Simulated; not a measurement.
Two inputs for AlN with Si replacing N

Cell: a supercell of AlN (wurtzite type, P6_3mc) built from a structure deposited in the COD, with the ions relaxed around the defect (PBE).

Space group P3m1 (No. 156); a = 6.2260, c = 9.9620 Å, γ = 120.00°.

```csv
site,Wyckoff,site symmetry,x,y,z
Al1,1a,3m.,0.0000,0.0000,0.9458
Al2,1a,3m.,0.0000,0.0000,0.4987
Al3,3d,.m.,0.0052,0.5026,0.0002
Al4,3d,.m.,0.9925,0.4963,0.5060
Al9,3d,.m.,0.1817,0.8183,0.2678
Al10,3d,.m.,0.1714,0.8286,0.7422
Al15,1c,3m.,0.6667,0.3333,0.2483
Al16,1c,3m.,0.6667,0.3333,0.7579
Si,1a,3m.,0.0000,0.0000,0.1682
N18,1a,3m.,0.0000,0.0000,0.6949
N19,3d,.m.,0.0031,0.5015,0.1936
N20,3d,.m.,0.9918,0.4959,0.6911
N25,3d,.m.,0.1705,0.8295,0.4547
N26,3d,.m.,0.1735,0.8265,0.9281
N31,1c,3m.,0.6667,0.3333,0.4391
N32,1c,3m.,0.6667,0.3333,0.9482
```

One atom of each set is listed.

Reference run. Computed with an electronic-structure code: DFT, PBE, plane waves and PAW, scalar-relativistic, collinear spin, 420 eV cutoff, Γ-centred 4×4×2 k-points, Fermi–Dirac smearing 0.01 eV. Start moments as typed (μB): 1 on each Si, none on the rest.

**Question.** The input is changed as follows: `basis.xc_grid`: not typed → 1. What happens to V_zz (10²¹ V/m²) and η?

**Answer.** 

| site | V_zz reference | η reference | V_zz changed | η changed |
| --- | --- | --- | --- | --- |
| Al1 | 1.60 | 0.00 | 1.60 | 0.00 |
| Al2 | 1.74 | 0.00 | 1.74 | 0.00 |
| Al4 | -0.44 | 0.97 | -0.44 | 0.97 |
| Al9 | 0.79 | 0.83 | 0.79 | 0.83 |
| Al10 | -0.84 | 0.64 | -0.84 | 0.65 |
| Al15 | 0.79 | 0.00 | 0.79 | 0.00 |
| Al16 | -0.056 | 0.00 | -0.056 | 0.00 |
| Si | -5.13 | 0.00 | -5.13 | 0.00 |
| N20 | -0.83 | 0.76 | -0.83 | 0.76 |
| N25 | -1.16 | 0.56 | -1.16 | 0.56 |
| N26 | -1.94 | 0.52 | -1.94 | 0.52 |
| N31 | -0.30 | 0.00 | -0.30 | 0.00 |

No V_zz moves by more than 0.01. The table leaves out 4 of the 16 sites, with |V_zz| up to 1.25; their tensors move by 0.01 at most along any direction. The statements above cover all sites.

On the reference run: The defect repeats with the cell of 32 atoms, so it feels its images: sites between two images don't show the values beside a lone defect, and zeros or small values of η there can come from the images' arrangement. Al and N carry a gradient in the pure host already, so the values there aren't the defect's effect alone. The centre was started off its lattice site, so that it could distort. The defect cell has no gap above 0.1 eV on its mesh, so the values can hang on the smearing and the k-mesh. The cell keeps the host's lattice, and with the defect in it the PBE pressure is 14 GPa. The start moments die out, and the run ends without spin.

Time and hardware: of two timed runs behind this (inputs of 32 atoms), the shorter needed 31 s of wall time and the longer 91 s, on 4 threads of Arm Neoverse V1. Launch command: `dft run input.yaml --threads 4 --pin off --max-ram 8192MiB --backend cpu --events-out ev --progress --plain --runs-dir out`. The machines were shared, so the times are rough. The program was a development build.
